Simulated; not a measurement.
## EuAl2Ga2

The computed numbers are results of PBE+U (U_eff = 7 eV on Eu 4f), scalar-relativistic (collinear spin) in a plane-wave PAW code at 420 eV, 8×8×8 k-mesh, Gaussian smearing of 0.05 eV. The datasets are the program's generated set soft_2.

```
Al Eu Ga
1.0
    -2.16577    2.16577    5.55507
     2.16577   -2.16577    5.55507
     2.16577    2.16577   -5.55507
Al Eu Ga
2 1 2
Direct
  0.75000 0.25000 0.50000
  0.25000 0.75000 0.50000
  0.00000 0.00000 0.00000
  0.61460 0.61460 0.00000
  0.38540 0.38540 0.00000
```

The chain of runs began from a structure of the Materials Project database, expanded in volume; all values here are this work's own. Such entries can be computed or ordered models and not known phases.

Magnetic state: ferromagnetic, site spin moments Eu 6.94 μB.

The pressure at this geometry is 0.1 GPa.

**Question.** Which orbitals carry the states at the Fermi level, and how many states are there?

**Answer.** Within 0.1 eV of it: Ga 4p 26 %, Eu 5d 23 %, Al 3p 23 % (shares among the projected shells). The density of states at the Fermi level is about 0.93 states/eV per cell, averaged over 0.3 eV.

Density of states (tetrahedra, averaged over 0.5 eV; states/eV per cell of 5 atoms; energy in eV from the Fermi level; projections on Löwdin-orthogonalised atomic orbitals, summed over sites):

| E | total | Eu 4f up | Ga 4p | Al 3p | Al 3s | Eu 5d up |
| --- | --- | --- | --- | --- | --- | --- |
| -5.60 | 0.5 | 0.0 | 0.2 | 0.0 | 0.2 | 0.0 |
| -5.10 | 2.1 | 0.0 | 0.8 | 0.3 | 0.5 | 0.1 |
| -4.60 | 1.6 | 0.0 | 0.6 | 0.2 | 0.3 | 0.1 |
| -4.10 | 1.4 | 0.1 | 0.5 | 0.3 | 0.2 | 0.1 |
| -3.60 | 1.6 | 0.1 | 0.5 | 0.4 | 0.2 | 0.1 |
| -3.10 | 3.0 | 1.3 | 0.7 | 0.6 | 0.1 | 0.1 |
| -2.60 | 13.8 | 11.8 | 0.7 | 0.7 | 0.1 | 0.1 |
| -2.10 | 3.6 | 0.4 | 1.3 | 1.2 | 0.1 | 0.2 |
| -1.60 | 2.4 | 0.1 | 1.0 | 0.7 | 0.1 | 0.2 |
| -1.10 | 1.9 | 0.0 | 0.8 | 0.5 | 0.1 | 0.2 |
| -0.60 | 1.4 | 0.0 | 0.5 | 0.4 | 0.1 | 0.2 |
| -0.10 | 1.1 | 0.0 | 0.3 | 0.2 | 0.1 | 0.1 |
| 0.40 | 2.4 | 0.0 | 0.6 | 0.5 | 0.2 | 0.4 |
| 0.90 | 1.8 | 0.0 | 0.4 | 0.3 | 0.2 | 0.3 |
| 1.40 | 2.5 | 0.0 | 0.4 | 0.5 | 0.4 | 0.5 |
| 1.90 | 3.5 | 0.0 | 0.6 | 0.7 | 0.5 | 0.6 |

For elements this heavy, spin–orbit coupling would shift levels and gaps; it isn't included here. Site moments are of spin, integrated over atomic spheres. No antiparallel order was tried.

Of two timed runs behind this (inputs of 5 atoms), the shorter took 8.8 s of wall time and the longer 51 s, on 4 threads of Arm Neoverse V2. Among them: PBE+U single point, 8.8 s. Launch command: `dft run input.yaml --threads 4 --pin off --max-ram 7168MiB --backend cpu --events-out ev --progress --plain --runs-dir out`. The hosts were shared with other jobs. The program was a development build.
